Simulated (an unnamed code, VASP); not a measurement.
**Two plane-wave programs on CaF2**

```
CELL_PARAMETERS angstrom
3.53250 0.00000 0.00000
0.00000 4.16744 0.00000
0.00000 0.00000 5.97778
ATOMIC_POSITIONS crystal
Ca 0.00000 0.85503 0.20191
Ca 0.00000 0.14497 0.70191
F 0.50000 0.91036 0.48008
F 0.00000 0.36682 0.35101
F 0.00000 0.63318 0.85101
F 0.50000 0.08964 0.98008
```

The cell comes from a database or a generator and needn't be the stable form of this composition.

Alike in both runs: task single point; functional PBE; k mesh 8 × 7 × 5; occupations gaussian, width 0.05 eV; no spin polarisation.

|  | VASP | unnamed code |
| --- | --- | --- |
| version | VASP 6.6.1 | unnamed code |
| potentials or method | VASP PAW PBE potentials, release 64 (Ca_sv, F) | unnamed-code PAW |
| plane-wave cutoff (eV) | 520 | 420 |
| valence electrons in the cell | 48 | 48 |

VASP gave:

* gap on the k mesh at the Fermi level (eV): 6.26
* least direct gap on the mesh (eV): 6.63
* pressure (GPa): 0.1
* largest component of the traceless stress (GPa): 0.08
* rms of the force components (eV/Å): 0.010

Question: Which values does the unnamed code return?

Answer: gap on the k mesh at the Fermi level (eV): 6.28; least direct gap on the mesh (eV): 6.65; pressure (GPa): -0.1; largest component of the traceless stress (GPa): 0.25; rms of the force components (eV/Å): 0.012.

Atom by atom the forces differ by 0.003 eV/Å (rms over components). With one functional, cell and mesh, what is left measures potentials, basis and numerics.

Caveats: an odd mesh through Γ misses points on the zone boundary, where band edges often lie (VASP); odd divisions of the mesh miss points on the zone boundary, where band edges often lie, so the gap on the mesh can be too wide (unnamed code); the pressure holds a Pulay correction of +0.5 GPa for the finite cutoff (unnamed code). PBE gaps usually lie below the measured ones, often by a third to a half.

Time and hardware:

- unnamed code: 6.8 s of wall time on 2 threads of an Arm Neoverse V2, started by `dft run input.yaml --threads 2 --pin off --max-ram 5632MiB --backend cpu --events-out ev --progress --plain --runs-dir out`.

Each time is that of a single run on a host shared with other jobs, which can slow it. A time includes anything else that the run computed. The unnamed code was a development build. These times show the scale of the cost.
